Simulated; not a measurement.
# Te2Pd (Merenskyite): the effect of Hubbard term

Crystal: Te2Pd (Merenskyite).

```
Te Pd
1.0
     4.03650    0.00000    0.00000
    -2.01825    3.49571    0.00000
     0.00000    0.00000    5.12620
Te Pd
2 1
Direct
  0.66667 0.33333 0.75000
  0.33333 0.66667 0.25000
  0.00000 0.00000 0.00000
```

Alike in all runs:

- Program: an electronic-structure code
- Task: density of states
- Functional: PBEsol
- Potentials or basis: all-electron LAPW, scalar-relativistic
- Cutoff: 265 eV (chosen from the basis error)
- Basis error allowed: 0.002 eV/atom
- k mesh: 8 × 8 × 5
- Occupations: fermi-dirac, width 0.05 eV
- Spin: no spin polarisation

Problem. One run gave: pressure 2.4 GPa; largest force 0.73 eV/Å. Which Hubbard term did it use?
A. Pd d U = 6 eV
B. Pd d U = 2 eV
C. Pd d U = 8 eV
D. Pd d U = 4 eV
E. none

Solution. B.

```csv
Hubbard term,pressure (GPa),largest force (eV/Å)
none,2.5,0.71
Pd d U = 2 eV,2.4,0.73
Pd d U = 4 eV,2.4,0.77
Pd d U = 6 eV,2.5,0.83
Pd d U = 8 eV,2.8,0.90
```

Caveats: the cell's inner coordinates are idealised or old, which leaves forces on the atoms; U is the effective U less J, on atomic orbitals that reach past the spheres (some runs); U without spin polarisation on a metal has little footing (some runs); the U is typed as a test and isn't derived for this compound (some runs).

Time and hardware: 5 timed runs behind this (inputs of 3 atoms) took 45 to 63 s of wall time each (median 54 s), on 2 threads of Intel Xeon at 2.5 GHz (Skylake/Cascade Lake). Launch command: `dft run input.yaml --threads 2 --pin off --max-ram 8192MiB --backend cpu --events-out ev --progress --plain --runs-dir out`. The hosts were shared with other jobs. The program was a development build.
